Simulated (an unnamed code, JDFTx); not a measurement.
**VRu: energy against volume and a worked fit**

```cif
data_structure
_symmetry_space_group_name_H-M 'Pm-3m'
_symmetry_Int_Tables_number 221
_cell_length_a 2.9900
_cell_length_b 2.9900
_cell_length_c 2.9900
_cell_angle_alpha 90.000
_cell_angle_beta 90.000
_cell_angle_gamma 90.000
_cell_volume 26.73
loop_
_atom_site_label
_atom_site_type_symbol
_atom_site_symmetry_multiplicity
_atom_site_Wyckoff_symbol
_atom_site_fract_x
_atom_site_fract_y
_atom_site_fract_z
_atom_site_occupancy
Ru1 Ru 1 a 0.00000 0.00000 0.00000 1
V1 V 1 b 0.50000 0.50000 0.50000 1
```

The cell was scaled at fixed shape and fractions and run with JDFTx, PseudoDojo-SR-PBEsol-0.4.1-standard with smoothed tails, cutoff 1143 eV; PBEsol, k mesh 9 × 9 × 9 on the cell of 2 atoms, fermi-dirac occupations of 0.05 eV, collinear spin, ferromagnetic start, no spin-orbit coupling. Energies are those that the program minimises, any entropy of the smearing included. For a metal such a mesh isn't converged to the digits shown. The magnetic state is the one that the start led to, which needn't be the lowest.

```tsv
V (Å³/atom)	energy over the lowest row (meV/atom)
12.5635	23.51
12.8308	6.64
13.0981	0.00
13.3654	2.48
13.6328	13.09
13.9001	?
14.1674	55.68
```

**Question.** Fit the third-order Birch-Murnaghan form, give V0, B0 and B′, and predict the energy left open.

**Answer.** With y = (V0/V)^(2/3), E = E0 + (9 V0 B0/16) [(y - 1)³ B′ + (y - 1)² (6 - 4y)]. Least squares through the rows shown give V0 = 13.1555 Å³/atom, E0 = -0.21 meV, B0 = 262.7 GPa (1 eV/Å³ = 160.218 GPa) and B′ = 4.37, with a largest miss of 0.02 meV. At V = 13.9001 the form with these constants gives 31.10 meV; the run gave 31.07 meV an atom. Other set-ups at this level, from all their volumes (Å³/atom, GPa): unnamed code, all-electron LAPW, scalar-relativistic: V0 13.119, B0 267.1.

One of the runs behind this, the PBEsol equation of state (2 atoms in its input), took 3.6 min (wall time) on 2 threads of Arm Neoverse V1. The host was shared, so the time is rough. The unnamed code was a development build.
